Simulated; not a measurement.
# MgSe: a tetragonal deformation path

An exercise on one series of results from a longer session: the logs are not shown, and one member is left open.

Computed with an electronic-structure code (DFT r2SCAN, scalar-relativistic, plane waves, PAW, unless a step's input says otherwise).

**Starting point**

It takes space group F-43m (No. 216, cubic). The conventional cell has a = 5.938 Å, b = 5.938 Å, c = 5.938 Å, α = 90.00°, β = 90.00°, γ = 90.00°. Mg (site symmetry -43m) is surrounded by 4 Se at 2.57 Å. Se (site symmetry -43m) is surrounded by 4 Mg at 2.57 Å.

As a file:

```cif
data_structure
_symmetry_space_group_name_H-M 'F-43m'
_symmetry_Int_Tables_number 216
_cell_length_a 5.9379
_cell_length_b 5.9379
_cell_length_c 5.9379
_cell_angle_alpha 90.000
_cell_angle_beta 90.000
_cell_angle_gamma 90.000
_cell_volume 209.36
loop_
_atom_site_label
_atom_site_type_symbol
_atom_site_symmetry_multiplicity
_atom_site_Wyckoff_symbol
_atom_site_fract_x
_atom_site_fract_y
_atom_site_fract_z
_atom_site_occupancy
Mg1 Mg 4 a 0.00000 0.00000 0.00000 1
Se1 Se 4 d 0.25000 0.25000 0.75000 1
```

It goes back to an entry of the Materials Project, which need not be the stable form.

No relaxation comes first: the listed cell is the starting point.

The first run:

At fixed volume and fractional coordinates, lengths along (0.000, 0.000, 1.000) are scaled against those across it; ρ is that ratio over its starting value.

File input.yaml:

```yaml
crystal:
  lattice:
    - [0.0, 3.3326764267, 2.3562022337]
    - [3.3326764267, 0.0, 2.3562022337]
    - [3.3326764267, 3.3326764267, 0.0]
  atoms:
    - { symbol: Mg, position: [0.0, 0.0, 0.0] }
    - { symbol: Se, position: [0.25, 0.25, 0.25] }
basis:
  ecutwfc: 500
kpoints:
  mp_grid: { grid: [8, 8, 8] }
hamiltonian:
  xc: r2scan
scf:
  occupations: { method: gaussian, width: 0.05 }
output:
  forces: true
  stress: true
  eigenvalues: true
```

Among the steps run: At ρ = 0.707; At ρ = 1.414; ρ = 0.850; Point ρ = 1.200; Point ρ = 0.780; ρ = 1.300; At ρ = 0.920; ρ = 1.100.

One table of the session follows, with a row left open; its other results are not shown here.

The scan, with free energies counted from the undisturbed cell:

| ρ | ΔE (meV/atom) | pressure (GPa) | gap on the mesh (eV) |
| --- | --- | --- | --- |
| 0.707 | 76.3 | -2.5 | 2.53 |
| 0.780 | 41.9 | -1.2 | 2.83 |
| 0.850 | 20.4 | -0.4 | 3.03 |
| 0.920 | 6.2 | 0.1 | 3.19 |
| 1.000 | 0.0 | 0.2 | 3.36 |
| 1.100 | 11.9 | 0.0 | 3.19 |
| 1.200 | 52.0 | -0.5 | 2.83 |
| 1.300 | ? | ? | ? |
| 1.414 | 251.9 | -1.7 | 1.45 |

Estimate the missing values for ρ = 1.300.

Worked estimate for «ΔE (meV/atom)». A straight line through the neighbours (1.200, 52.0) and (1.414, 251.9) gives 52.0 + (251.9 − 52.0) × (1.300 − 1.200) / (1.414 − 1.200) = 145.4; a parabola fitted to 3 rows on both sides gives 126.1.

The run gave: ΔE (meV/atom): 125.2; pressure (GPa): -1.1; gap on the mesh (eV): 2.29. In «ΔE (meV/atom)» the line misses by +20.2 and the parabola by +0.9.

Cost: 8 of the runs behind this (r2SCAN single point; inputs of 2 atoms) needed 4.5 to 5.4 s of wall time each (median 4.9 s), on one thread (processor not recorded). The program was a development build.
